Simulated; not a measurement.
Runs of the program on Ta2C. It takes space group P-3m1 (No. 164, trigonal). The conventional cell has a = 3.106 Å, b = 3.106 Å, c = 4.946 Å, α = 90.00°, β = 90.00°, γ = 120.00°. Ta (site symmetry 3m) is surrounded by 3 C at 2.18 Å. Around C (site symmetry -3m) lie 6 Ta at 2.18 Å.

| task | level | cell | cutoff (eV) | basis error allowed | gap on the mesh (eV) | pressure (GPa) | V0 of scaled cells (Å³/atom) | B0 (GPa) | largest force (eV/Å) |
| --- | --- | --- | --- | --- | --- | --- | --- | --- | --- |
| equation of state | r2SCAN | as given | - | 0.002 eV/atom | - | - | 13.82 | 285 | - |
| single point | PBE | atoms moved at random, drawn with an rms of 0.05 Å | 353 | 0.001 eV/atom | none | 3.6 | - | - | 0.55 |
| equation of state | LDA | as given | - | 0.002 eV/atom | - | - | 13.37 | 300 | - |
| single point | PBE | as given | 343 | 0.001 eV/atom | none | (c) | - | - | (a) |
| equation of state | PBEsol | as given | - | 0.002 eV/atom | - | - | 13.62 | (b) | - |

Alike in all rows: potentials or basis all-electron LAPW, scalar-relativistic; no spin polarisation; k mesh 10 × 10 × 6; smearing fermi-dirac 0.05 eV.

Problem. Estimate the missing entries.

Solution. (a) 0.20; (b) 288; (c) 4.0.

Caveats: the cell was scaled at fixed shape and fractional positions, which overstates the stiffness of a crystal with free parameters, most of all of layers and chains (some runs).

A k mesh can miss the band edges, and the runs leave out spin-orbit coupling on Ta.

A gap of «none» marks a metal or a gap under the smearing width.

Wall time of the runs with 3 atoms in the input: LDA equation of state, 3.1 min; PBE single point (2 runs), 39 s to 6 min each; r2SCAN equation of state, 3.5 min; PBEsol equation of state, 4.1 min. They ran on 2 threads of Arm Neoverse V1 or Arm Neoverse V2. This isn't a like-for-like benchmark. The hosts were shared with other jobs. The program was a development build.
